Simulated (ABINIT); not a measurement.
# SnS2 (Berndtite-2T) (P-3m1) in ABINIT: single point with WC

Aim: the single point of SnS2 (Berndtite-2T) with WC.

All numbers are computed with ABINIT 10.8.3 (patched build); they aren't measurements. Logs are shortened: lines on timing, memory, paths and dates and some standing lists are left out, and cuts for length are marked. The log counts tension as positive stress, the text compression.

## 1. The structure

Symmetry: P-3m1, No. 164, trigonal system. Conventional cell: a = 3.639 Å, b = 3.639 Å, c = 5.868 Å, α = 90.00°, β = 90.00°, γ = 120.00°. Sn (site symmetry -3m) has 6 S at 2.56 Å as nearest neighbours. S (site symmetry 3m) is surrounded by 3 Sn at 2.56 Å.

## 2. Single point, WC

Input file run.abi:

```
# Pseudopotentials
pp_dirpath "./"
pseudos "Sn.GGA_PBE-JTH.xml, S.GGA_PBE-JTH.xml"

# Structure
acell 6.8767133675 6.8767133676 11.0889128993
rprim
     1.0000000000     0.0000000000     0.0000000000
    -0.5000000000     0.8660254038     0.0000000000
     0.0000000000     0.0000000000     1.0000000000
ntypat 2
znucl 50 16
natom 3
typat 1 2 2
xcart
     0.0000000000     0.0000000000     0.0000000000
     3.4383566841     1.9851361568     8.3166846745
    -0.0000000003     3.9702723141     2.7722282248

# Plane-wave basis
ecut 26.0
pawecutdg 48.0
pawxcdev 0

# k points
kptopt 1
ngkpt 8 8 5
nshiftk 1
shiftk 0.0 0.0 0.0

# Exchange and correlation
ixc 23

# Bands and occupations
nband 17
occopt 3
tsmear 0.05 eV

# SCF cycle
nstep 100
tolvrs 1.0e-9

# Output
iomode 3
prtwf 0
prteig 0
prtebands 0
prtden 1
prtvha 1
prtvclmb 1
prtpot 1
```

Potentials or basis: JTH PAW PBE v2.0.

On the command line:

```
> abinit run.abi > log 2>&1
```

run.abo:

```text
.Version 10.8.3 of ABINIT
 Symmetries : space group P-3 m 1 (#164); Bravais hP (primitive hexag.)
================================================================================
 Values of the parameters that define the memory need of the present run
     intxc =       0    ionmov =       0      iscf =      17    lmnmax =      18
     lnmax =       6     mgfft =      54  mpssoang =       3    mqgrid =    3459
     natom =       3  nloc_mem =       2    nspden =       1   nspinor =       1
    nsppol =       1      nsym =      12    n1xccc =       1    ntypat =       2
    occopt =       3   xclevel =       2
       mpw =        2894          nfft =       55296          nkpt =          40
 PAW method is used; the additional fine FFT grid is defined by:
   mgfftf=        72    nfftf =    145800
================================================================================
================================================================================

--------------------------------------------------------------------------------
------------- Echo of variables that govern the present computation ------------
--------------------------------------------------------------------------------
 -outvars: echo values of preprocessed input variables --------
            acell      6.8767133675E+00  6.8767133676E+00  1.1088912899E+01 Bohr
              amu      1.18710000E+02  3.20660000E+01
             ecut      2.60000000E+01 Hartree
              ixc          23
         kptrlatt        8    0    0      0    8    0      0    0    5
          kptrlen      5.50137069E+01
            natom           3
            nband          17
            ngfft          32      32      54
          ngfftdg          45      45      72
             nkpt          40
            nstep         100
             nsym          12
           ntypat           2
           occopt           3
        pawecutdg      4.80000000E+01 Hartree
         pawxcdev           0
        prtebands           0
           prteig           0
           prtpot           1
         prtvclmb           1
           prtvha           1
            prtwf           0
            rprim      1.0000000000E+00  0.0000000000E+00  0.0000000000E+00
                      -5.0000000000E-01  8.6602540380E-01  0.0000000000E+00
                       0.0000000000E+00  0.0000000000E+00  1.0000000000E+00
          spgroup         164
           tolvrs      1.00000000E-09
           tsmear      1.83746611E-03 Hartree
            typat      1  2  2
           useylm           1
           xangst      0.0000000000E+00  0.0000000000E+00  0.0000000000E+00
                       1.8194999988E+00  1.0504888141E+00  4.4009999970E+00
                      -1.7639354483E-11  2.1009776282E+00  1.4669999990E+00
            xcart      0.0000000000E+00  0.0000000000E+00  0.0000000000E+00
                       3.4383566837E+00  1.9851361570E+00  8.3166846745E+00
                      -3.3333549011E-11  3.9702723140E+00  2.7722282248E+00
             xred      0.0000000000E+00  0.0000000000E+00  0.0000000000E+00
                       6.6666666667E-01  3.3333333333E-01  7.5000000000E-01
                       3.3333333333E-01  6.6666666667E-01  2.5000000000E-01
            znucl       50.00000   16.00000

================================================================================

 chkinp: Checking input parameters for consistency.

================================================================================
== DATASET  1 ==================================================================

--- !DatasetInfo
iteration_state: {dtset: 1, }
dimensions: {natom: 3, nkpt: 40, mband: 17, nsppol: 1, nspinor: 1, nspden: 1, mpw: 2894, }
cutoff_energies: {ecut:  26.0, pawecutdg:  48.0, }
electrons: {nelect:   2.60000000E+01, charge:   0.00000000E+00, occopt:   3.00000000E+00, tsmear:   1.83746611E-03, }
meta: {optdriver: 0, ionmov: 0, optcell: 0, iscf: 17, paral_kgb: 0, }
...

 Exchange-correlation functional for the present dataset will be:
  GGA: Wu Cohen functional - ixc=23
  Z. Wu and R. E. Cohen, PRB 73, 235116 (2006)

 Real(R)+Recip(G) space primitive vectors, cartesian coordinates (Bohr,Bohr^-1):
 R(1)=  6.8767134  0.0000000  0.0000000  G(1)=  0.1454183  0.0839573  0.0000000
 R(2)= -3.4383567  5.9554085  0.0000000  G(2)=  0.0000000  0.1679146  0.0000000
 R(3)=  0.0000000  0.0000000 11.0889129  G(3)=  0.0000000  0.0000000  0.0901802
 Unit cell volume ucvol=  4.5413131E+02 bohr^3
 Angles (23,13,12)=  9.00000000E+01  9.00000000E+01  1.20000000E+02 degrees
[... 62 lines left out ...]
comment   : Summary of ground state results
lattice_vectors:
- [  6.8767134,   0.0000000,   0.0000000, ]
- [ -3.4383567,   5.9554085,   0.0000000, ]
- [  0.0000000,   0.0000000,  11.0889129, ]
lattice_lengths: [   6.87671,    6.87671,   11.08891, ]
lattice_angles: [ 90.000,  90.000, 120.000, ] # degrees, (23, 13, 12)
lattice_volume:   4.5413131E+02
convergence: {deltae: -3.297E-12, res2:  2.527E-11, residm:  6.561E-04, diffor: null, }
etotal    :  -9.04178664E+01
entropy   :   0.00000000E+00
fermie    :   1.90144231E-01
cartesian_stress_tensor: # hartree/bohr^3
- [ -4.25797565E-05,   3.37149776E-14,   0.00000000E+00, ]
- [  3.37149776E-14,  -4.25797567E-05,   0.00000000E+00, ]
- [  0.00000000E+00,   0.00000000E+00,  -3.91300233E-05, ]
pressure_GPa:   1.2189E+00
xred      :
- [  0.0000E+00,   0.0000E+00,   0.0000E+00, Sn]
- [  6.6667E-01,   3.3333E-01,   7.5000E-01,  S]
- [  3.3333E-01,   6.6667E-01,   2.5000E-01,  S]
cartesian_forces: # hartree/bohr
- [  1.04415974E-28,   6.02845909E-29,  -0.00000000E+00, ]
- [  4.17663897E-28,  -3.01422954E-28,  -2.52361601E-03, ]
- [ -5.22079871E-28,   2.41138363E-28,   2.52361601E-03, ]
force_length_stats: {min:   1.20569182E-28, max:   2.52361601E-03, mean:   1.68241067E-03, }
...

 Integrated electronic density in atomic spheres:
 ------------------------------------------------
 Atom  Sphere_radius  Integrated_density
    1        2.51086         11.92846961
    2        1.90380          3.53971343
    3        1.90380          3.53971343

================================================================================

 ----iterations are completed or convergence reached----

 Mean square residual over all n,k,spin=   29.660E-07; max=  65.606E-05
 reduced coordinates (array xred) for    3 atoms
       0.000000000000      0.000000000000      0.000000000000
       0.666666666667      0.333333333333      0.750000000002
       0.333333333333      0.666666666667      0.249999999998
 rms dE/dt=  1.3192E-02; max dE/dt=  2.7984E-02; dE/dt below (all hartree)
    1       0.000000000000      0.000000000000      0.000000000000
    2      -0.000000000000      0.000000000000      0.027984158074
    3       0.000000000000     -0.000000000000     -0.027984158074

 cartesian coordinates (angstrom) at end:
    1      0.00000000000000     0.00000000000000     0.00000000000000
    2      1.81949999875332     1.05048881411000     4.40099999702594
    3     -0.00000000001764     2.10097762822000     1.46699999899101

 cartesian forces (hartree/bohr) at end:
    1      0.00000000000000     0.00000000000000    -0.00000000000000
    2      0.00000000000000    -0.00000000000000    -0.00252361600528
    3     -0.00000000000000     0.00000000000000     0.00252361600528
 frms,max,avg= 1.1896440E-03 2.5236160E-03   0.000E+00  0.000E+00  0.000E+00 h/b

 cartesian forces (eV/Angstrom) at end:
    1      0.00000000000000     0.00000000000000    -0.00000000000000
    2      0.00000000000000    -0.00000000000000    -0.12976955259608
    3     -0.00000000000000     0.00000000000000     0.12976955259608
 frms,max,avg= 6.1173954E-02 1.2976955E-01   0.000E+00  0.000E+00  0.000E+00 e/A
 length scales=  6.876713367500  6.876713367600 11.088912899300 bohr
              =  3.638999997524  3.638999997577  5.867999996017 angstroms
 Fermi (or HOMO) energy (hartree) =   0.19014   Average Vxc (hartree)=  -0.36600
 Eigenvalues (hartree) for nkpt=  40  k points:
 kpt#   1, nband= 17, wtk=  0.00313, kpt=  0.0000  0.0000  0.0000 (reduced coord)
  -0.60305   -0.60305   -0.60151   -0.60040   -0.60040   -0.34645   -0.26858   -0.04565
   0.14036    0.14036    0.15138    0.15138    0.16471    0.23255    0.29355    0.36125
   0.36125
      occupation numbers for kpt#   1
   2.00000    2.00000    2.00000    2.00000    2.00000    2.00000    2.00000    2.00000
   2.00000    2.00000    2.00000    2.00000    2.00000    0.00000    0.00000    0.00000
   0.00000
 prteigrs : prtvol=0 or 1, do not print more k-points.

--- !EnergyTerms
iteration_state     : {dtset: 1, }
comment             : Components of total free energy in Hartree
kinetic             :  2.07025621172944E+01
hartree             :  3.56960372984178E+01
xc                  : -1.41740826968254E+01
Ewald energy        : -5.87863436929947E+01
psp_core            :  1.84300265504957E+00
local_psp           : -9.54844663466368E+01
PAW spherical_terms :  1.97854269453469E+01
internal            : -9.04178637203482E+01
'-kT*entropy'       : -4.15699717460846E-09
total_energy        : -9.04178637245052E+01
total_energy_eV     : -2.46039541334399E+03
...

--- !EnergyTermsDC
iteration_state     : {dtset: 1, }
comment             : '"Double-counting" decomposition of free energy'
band_energy         : -6.33045242882481E+00
Ewald energy        : -5.87863436929947E+01
psp_core            :  1.84300265504957E+00
xc_dc               : -3.77320763455860E+01
PAW spherical_terms :  1.05880033825611E+01
internal            : -9.04178664297948E+01
'-kT*entropy'       : -4.15699717460846E-09
total_energy_dc     : -9.04178664339518E+01
total_energy_dc_eV  : -2.46039548707178E+03
...

--- !EnergyTermsWithPAWCore
iteration_state     : {dtset: 1, }
comment             : 'Components of total free energy, including PAW core contributions'
Total energy        : -6.97453239047530E+03
Total energy DC     : -6.97453239318475E+03
Total energy (eV)   : -1.89786694762329E+05
Total energy DC (eV): -1.89786694836056E+05
...

 Cartesian components of stress tensor (hartree/bohr^3)
  sigma(1 1)= -4.25797565E-05  sigma(3 2)=  0.00000000E+00
  sigma(2 2)= -4.25797567E-05  sigma(3 1)=  0.00000000E+00
  sigma(3 3)= -3.91300233E-05  sigma(2 1)=  3.37149776E-14

-Cartesian components of stress tensor (GPa)         [Pressure=  1.2189E+00 GPa]
- sigma(1 1)= -1.25273969E+00  sigma(3 2)=  0.00000000E+00
- sigma(2 2)= -1.25273969E+00  sigma(3 1)=  0.00000000E+00
- sigma(3 3)= -1.15124503E+00  sigma(2 1)=  9.91928887E-10

== END DATASET(S) ==============================================================
================================================================================

 -outvars: echo values of variables after computation  --------
            acell      6.8767133675E+00  6.8767133676E+00  1.1088912899E+01 Bohr
           etotal     -9.0417866434E+01
            fcart      1.0441597429E-28  6.0284590862E-29 -0.0000000000E+00
                       4.1766389716E-28 -3.0142295430E-28 -2.5236160053E-03
                      -5.2207987145E-28  2.4113836344E-28  2.5236160053E-03
            rprim      1.0000000000E+00  0.0000000000E+00  0.0000000000E+00
                      -5.0000000000E-01  8.6602540380E-01  0.0000000000E+00
                       0.0000000000E+00  0.0000000000E+00  1.0000000000E+00
           strten     -4.2579756467E-05 -4.2579756728E-05 -3.9130023309E-05
                       0.0000000000E+00  0.0000000000E+00  3.3714977587E-14
           xangst      0.0000000000E+00  0.0000000000E+00  0.0000000000E+00
                       1.8194999988E+00  1.0504888141E+00  4.4009999970E+00
                      -1.7639354483E-11  2.1009776282E+00  1.4669999990E+00
             xred      0.0000000000E+00  0.0000000000E+00  0.0000000000E+00
                       6.6666666667E-01  3.3333333333E-01  7.5000000000E-01
                       3.3333333333E-01  6.6666666667E-01  2.5000000000E-01
 Calculation completed.
```

Run time: 56 s. Hardware: 1 thread of Arm Neoverse V2, shared host; peak memory 0.18 GiB.

What came out:

| Quantity | Value |
| --- | --- |
| Free energy | -2460.3955 eV |
| Pressure | 1.2 GPa |
| Largest force | 0.130 eV/Å |
| Band gap on the k mesh | 1.36 eV, indirect (least direct gap 1.85 eV) |
| Valence electrons inside the program's atomic spheres | Sn 11.93; S 3.54 |

Forces on the atoms (eV/Å):
```
Sn   0.000  0.000  0.000
S    0.000  0.000 -0.130
S    0.000  0.000  0.130
```

Caveat: the PAW data sets were made with another functional, which shifts forces and pressure a little; spin-orbit coupling is left out, which moves the levels of the heavy elements; an odd mesh through Γ misses points on the zone boundary, where band edges often lie; this functional lacks dispersion, which binds the layers, so the pressure and a relaxed spacing across them are unreliable.
